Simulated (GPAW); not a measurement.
Write an ASE script for GPAW 26.7.0 that does the following.

```yaml
Task: band structure
Functional: BLYP
Potentials_or_basis: PAW data sets generated in the run's folder for this functional
Cutoff: 600 eV
Basis: pw
k_mesh: 9 × 9 × 5
Occupations: fermi-dirac, width 0.05 eV
Spin: no spin polarisation
Eigensolver: davidson
Maxiter: 150
Band_path: GMKGALHA,LM,KH
Band_points: 80
```

The structure of TiS2 lies in POSCAR:

```
TiS2
1.0
    3.4120000000      0.0000000000      0.0000000000
   -1.7060000000      2.9548786777      0.0000000000
    0.0000000000      0.0000000000      5.6950000000
Ti S
1 2
Direct
    0.0000000000      0.0000000000      0.0000000000
    0.6666666667      0.3333333333      0.7500000000
    0.3333333333      0.6666666667      0.2500000000
```

One way to write it, as run:

run.py

```python
from ase.dft.bandgap import bandgap
from ase.io import read, write
from ase.units import GPa
from gpaw import GPAW, PW, setup_paths

setup_paths.insert(0, '.')

atoms = read('POSCAR')

calc = GPAW(mode=PW(600),
            xc='BLYP',
            kpts={'size': (9, 9, 5), 'gamma': True},
            occupations={'name': 'fermi-dirac', 'width': 0.05},
            nbands=24,
            convergence={'density': 1e-05, 'energy': 1e-05},
            eigensolver='davidson',
            maxiter=150,
            txt='gpaw.txt')
atoms.calc = calc
energy = atoms.get_potential_energy()
forces = atoms.get_forces()
stress = atoms.get_stress()
calc.write('gs.gpw')
write('result.traj', atoms)
print(f'Energy: {energy:.6f} eV')
print('Forces (eV/A):')
print(forces.round(4))
print('Stress (GPa):', (stress / GPa).round(3))
print('Fermi level:', round(calc.get_fermi_level(), 4), 'eV')
print(f'Gap: {bandgap(calc)[0]:.4f} eV, direct: {bandgap(calc, direct=True)[0]:.4f} eV')

path = atoms.cell.bandpath('GMKGALHA,LM,KH', npoints=80, eps=1e-4)
bs_calc = calc.fixed_density(kpts=path, symmetry='off', nbands=37,
                             convergence={'bands': 'CBM+6.0', 'eigenstates': 1e-6}, txt='bands.txt')
bs = bs_calc.band_structure()
bs.write('bs.json')
print(f'Gap on the path: {bandgap(bs_calc)[0]:.4f} eV')
```

Potentials or basis: PAW data sets generated in the run's folder for this functional, pw.

Run with:

```sh
$ gpaw-setup -f BLYP S Ti
$ OMP_NUM_THREADS=1 python run.py
```

It gave:

```yaml
Pressure: 5.0 GPa
Largest_force: 0.041 eV/Å
Band_gap_along_the_path: none (metal or under the smearing width)
```

It took 78 s on 1 thread of Arm Neoverse V1 (shared host), peak memory 0.34 GiB.
